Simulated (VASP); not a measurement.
# Compounds in the zincblende structure: band gap

PBE, VASP 6.6.1. ENCUT (eV): 520. Cutoff, mesh and other numerical settings are chosen for each system.

| System | k mesh | Gap, path and mesh (eV) | Direct gap, path and mesh (eV) | Gap on the mesh (eV) |
|---|---|---|---|---|
| BN | 11 × 11 × 11 | 4.45 | 8.78 | 4.55 |
| GaN | 9 × 9 × 9 | 1.72 | 1.72 | 1.72 |
| SiC | 9 × 9 × 9 | 1.36 | 4.54 | 1.50 |
| AlAs | 7 × 7 × 7 | 1.43 | 2.06 | 1.54 |
| GaAs | 7 × 7 × 7 | 0.52 | 0.52 | 0.52 |
| GaSb | 6 × 6 × 6 | 0.03 | 0.03 | 0.03 |
| CdTe | 6 × 6 × 6 | 0.87 | 0.87 | 0.87 |

Limits: Spin-orbit coupling is left out, which matters most with heavy elements.

## Input for SiC

INCAR.step1:
```
PREC = Accurate ; ENCUT = 520
EDIFF = 1E-5 ; ISMEAR = 0
SIGMA = 0.02 ; LREAL = F
LASPH = T ; GGA_COMPAT = F
ALGO = Normal ; NELM = 150
ISIF = 2 ; LWAVE = T
LCHARG = F ; GGA = PE
NBANDS = 11 ; KPAR = 2
```

INCAR.step2, as INCAR.step1 but for:
```
- EDIFF = 1E-5
- NELM = 150
- ISIF = 2
- LWAVE = T
+ EDIFF = 1E-6
+ NELM = 300
+ ISIF = 0
+ LWAVE = F
+ ISTART = 1
+ LMIXTAU = T
```

KPOINTS:
```
k-points
0
Gamma
  9 9 9
```

KPOINTS_OPT:
```
path GXWKGLUWLK,UX
10
line-mode
reciprocal
 0.0000000000  0.0000000000  0.0000000000  G
 0.5000000000  0.0000000000  0.5000000000  X

 0.5000000000  0.0000000000  0.5000000000  X
 0.5000000000  0.2500000000  0.7500000000  W

 0.5000000000  0.2500000000  0.7500000000  W
 0.3750000000  0.3750000000  0.7500000000  K

 0.3750000000  0.3750000000  0.7500000000  K
 0.0000000000  0.0000000000  0.0000000000  G

 0.0000000000  0.0000000000  0.0000000000  G
[... 6 lines left out ...]
 0.5000000000  0.2500000000  0.7500000000  W

 0.5000000000  0.2500000000  0.7500000000  W
 0.5000000000  0.5000000000  0.5000000000  L

 0.5000000000  0.5000000000  0.5000000000  L
 0.3750000000  0.3750000000  0.7500000000  K

 0.6250000000  0.2500000000  0.6250000000  U
 0.5000000000  0.0000000000  0.5000000000  X
```

POSCAR:
```
SiC
1.0
    0.0000000000      2.1790000000      2.1790000000
    2.1790000000      0.0000000000      2.1790000000
    2.1790000000      2.1790000000      0.0000000000
Si C
1 1
Direct
    0.0000000000      0.0000000000      0.0000000000
    0.7500000000      0.7500000000      0.7500000000
```

Commands (each step's output is kept before the next begins):
```
cat potpaw_PBE.64/Si/POTCAR potpaw_PBE.64/C/POTCAR > POTCAR
cp INCAR.step1 INCAR
mpirun -np 2 vasp_std > vasp.out
cp INCAR.step2 INCAR
mpirun -np 2 vasp_std > vasp.out
```

Cost: 7 timed runs behind this (inputs of 2 atoms) took 4.6 to 21 s of wall time each (median 15 s), on 2 MPI ranks of various Intel Xeon processors. The hosts were shared with other jobs, which can slow a run.
